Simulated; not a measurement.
Fe2Si: the effect of target pressure

The system is Fe2Si.

```
Fe Si
1.0
    -1.34748    1.34748    4.45257
     1.34748   -1.34748    4.45257
     1.34748    1.34748   -4.45257
Fe Si
2 1
Direct
  0.66037 0.66037 0.00000
  0.33963 0.33963 0.00000
  0.00000 0.00000 0.00000
```

The cell comes from a database or a generator and needn't be the stable form of this composition.

Alike in all runs:

| Property | Result |
| --- | --- |
| Program | unnamed code |
| Task | relaxation of cell and atoms |
| Functional | PBEsol |
| Potentials or basis | all-electron LAPW, scalar-relativistic |
| Basis error allowed | 0.002 eV/atom |
| k mesh | 14 × 14 × 14 |
| Occupations | fermi-dirac, width 0.05 eV |
| Spin | collinear spin, ferromagnetic start |
| Starting moments | [3.0, 3.0, 0.0] μB |

Each run relaxes the cell or the atoms first.

```csv
target pressure,relaxed volume (Å³/atom),moment (μB)
0 GPa,10.38,2.26
5 GPa,10.19,2.21
10 GPa,10.01,2.16
20 GPa,9.70,2.07
30 GPa,?,?
```

Question: What does the run with target pressure 30 GPa give?

Answer: Relaxed volume 9.43 Å³/atom; moment 1.96 μB.

Worked out: In Murnaghan's law V^(-B') rises as a straight line in P. The other rows fit best with B' = 3.9, V0 = 10.38 Å³/atom and B0 = 258 GPa, which gives 9.43 Å³/atom at 30 GPa, against the run's 9.43. A straight line through the other rows of the moment, of slope -0.00949 μB per GPa, extrapolates to 1.97 μB, against the run's 1.96.

Run times: 5 timed runs behind this (PBEsol cell relaxation; inputs of 3 atoms) took 2.2 to 3.1 min of wall time each (median 2.7 min), on 4 threads of Arm Neoverse V2. Launch command: `dft run input.yaml --threads 4 --pin off --max-ram 12288MiB --backend cpu --events-out ev --progress --plain --runs-dir out`. The hosts were shared with other jobs. The program was a development build.
